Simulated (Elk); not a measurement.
# CsBr under changes of volume

One of the cells (50.051 Å³/atom); the others are scaled copies at fixed shape and fractional positions:

```
CELL_PARAMETERS angstrom
0.00000 3.68528 3.68528
3.68528 0.00000 3.68528
3.68528 3.68528 0.00000
ATOMIC_POSITIONS crystal
Cs 0.00000 0.00000 0.00000
Br 0.50000 0.50000 0.50000
```

The cell comes from a database or a generator and needn't be the stable form of this composition.

```yaml
Program: Elk 11.2.3 (patched build)
Functional: PBE
Potentials_or_basis: APW+lo converged
rgkmax: 10
k_mesh: 6 × 6 × 6
Occupations: fermi-dirac, width 0.05 eV
Spin: no spin polarisation
```

| volume (Å³/atom) | energy over the lowest point (meV/atom) | gap on the mesh (eV) |
| --- | --- | --- |
| 46.125 | ? | ? |
| 47.107 | 8.16 | 4.45 |
| 48.088 | 3.85 | 4.39 |
| 50.051 | 0.00 | 4.29 |
| 51.032 | 0.09 | 4.25 |
| 52.014 | 1.35 | 4.20 |

Task: What does the run at 46.125 Å³/atom give?

Result: Energy over the lowest point 14.32 meV/atom; gap on the mesh 4.50 eV.

Worked out: A Birch-Murnaghan fit of order 3 (a polynomial in V^(-2/3)) to the other rows has its minimum at 50.46 Å³/atom with B0 = V·E''(V) = 10.4 GPa and B' = 5.1. It gives 14.33 meV/atom at 46.125 Å³/atom, against the run's 14.32. A straight line through the other rows of the gap, of slope -2.49 eV per unit of ln V (its deformation potential), extrapolates to 4.50 eV, against the run's 4.50.

Energies are extrapolated to zero smearing.

Caveats: spin-orbit coupling is left out, which moves the levels of the heavy elements.

Run times: 6 timed runs behind this (PBE equation of state; inputs of 2 atoms) needed 32 to 38 s of wall time each (median 34 s), on 4 threads of Arm Neoverse V1. Launch command: `OMP_NUM_THREADS=4 elk`. The hosts were shared, so the times are rough.
